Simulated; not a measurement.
# Au under changes of volume

One of the cells (16.855 Å³/atom); the others are scaled copies at fixed shape and fractional positions:

```xyz
1
Lattice="0.0000 2.0350 2.0350 2.0350 0.0000 2.0350 2.0350 2.0350 0.0000" Properties=species:S:1:pos:R:3 pbc="T T T"
Au    0.0000    0.0000    0.0000
```

```yaml
Program: an electronic-structure code
Functional: r2SCAN
Potentials_or_basis: all-electron LAPW, scalar-relativistic
Cutoff: 249 eV (chosen from the basis error)
Basis_error_allowed: 0.001 eV/atom
k_mesh: 11 × 11 × 11
Occupations: fermi-dirac, width 0.05 eV
Spin: no spin polarisation
```

```csv
volume (Å³/atom),energy over the lowest point (meV/atom),pressure (GPa)
15.843,99.40,21.1
16.181,?,?
16.518,32.54,11.0
16.855,13.80,6.8
17.192,3.29,3.2
17.529,0.00,0.0
17.866,3.06,-2.8
```

Q: What does the run at 16.181 Å³/atom give?

A: Energy over the lowest point 60.65 meV/atom; pressure 15.7 GPa.

Worked out: A Birch-Murnaghan fit of order 3 (a polynomial in V^(-2/3)) to the other rows has its minimum at 17.53 Å³/atom with B0 = V·E''(V) = 157 GPa and B' = 5.7. It gives 60.60 meV/atom at 16.181 Å³/atom, against the run's 60.65, and -dE/dV = 15.8 GPa, against 15.7.

Energies are extrapolated to zero smearing.

Cost: 7 timed runs behind this (r2SCAN single point) took 9.5 to 14 s of wall time each (median 10 s), on one thread of Intel Xeon Platinum 8259CL (Skylake/Cascade Lake). Launch command: `dft run input.yaml --threads 1 --pin off --max-ram 3072MiB --backend cpu --events-out ev --progress --plain --runs-dir out`. The hosts were shared, so the times are rough. The program was a development build.
